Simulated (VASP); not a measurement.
# k-point mesh for one kind of calculation, how far the need varies

VASP 6.6.1, band structure. Wanted: band energies at the path's corners within 0.1 eV; smallest gap over path and mesh within 0.05 eV.

How a row was found: one setting at a time is tightened, the rest of the input stays as it is, and the loosest value from which all tighter runs agree with the tightest within half of the tolerance is taken.

| Material | Functional | Band energies at the path's corners: mesh (spacing, 1/Å) | Smallest gap over path and mesh: mesh (spacing, 1/Å) |
|---|---|---|---|
| ZrSe₂ (P-3m1) | AM05 | 6 × 6 × 3 (0.34) | 6 × 6 × 3 (0.34) |
| CdTe (F-43m) | AM05 | 4 × 4 × 4 (0.42) | 4 × 4 × 4 (0.42) |
| CdSe (F-43m) | r2SCAN | 4 × 4 × 4 (0.44) | 4 × 4 × 4 (0.44) |
| CdS (F-43m) | r2SCAN | 4 × 4 × 4 (0.47) | 4 × 4 × 4 (0.47) |
| AgCl (Fm-3m) | AM05 | 3 × 3 × 3 (0.66) | 3 × 3 × 3 (0.66) |
| AlN (Fm-3m) | TB-mBJ | 4 × 4 × 4 (0.67) | 4 × 4 × 4 (0.67) |
| BN (P6_3mc) | LDA | 4 × 4 × 2 (0.74) | 4 × 4 × 2 (0.74) |
| BN (P6_3mc) | TB-mBJ | 4 × 4 × 2 (0.74) | ≤ 3 × 3 × 2 (≥ 0.95) |

A ≤ means that even the loosest run tried was enough; a > means that the value before the tightest run was still off, so the need isn't settled.

The spacing is the largest over the three reciprocal axes, with the factor 2π.

Cost: 8 timed runs behind this (inputs of 2 to 4 atoms) took 7.8 min to 3.1 h of wall time each (median 15 min), on 1 to 2 MPI ranks of various AMD EPYC and Intel Xeon processors. Among them: LDA relaxation (4 atoms), 7.8 min on one MPI rank; r2SCAN relaxation with spin-orbit coupling (2 atoms), 3.1 h on 2 MPI ranks. Each time covers all that its run computed. The hosts were shared with other jobs.
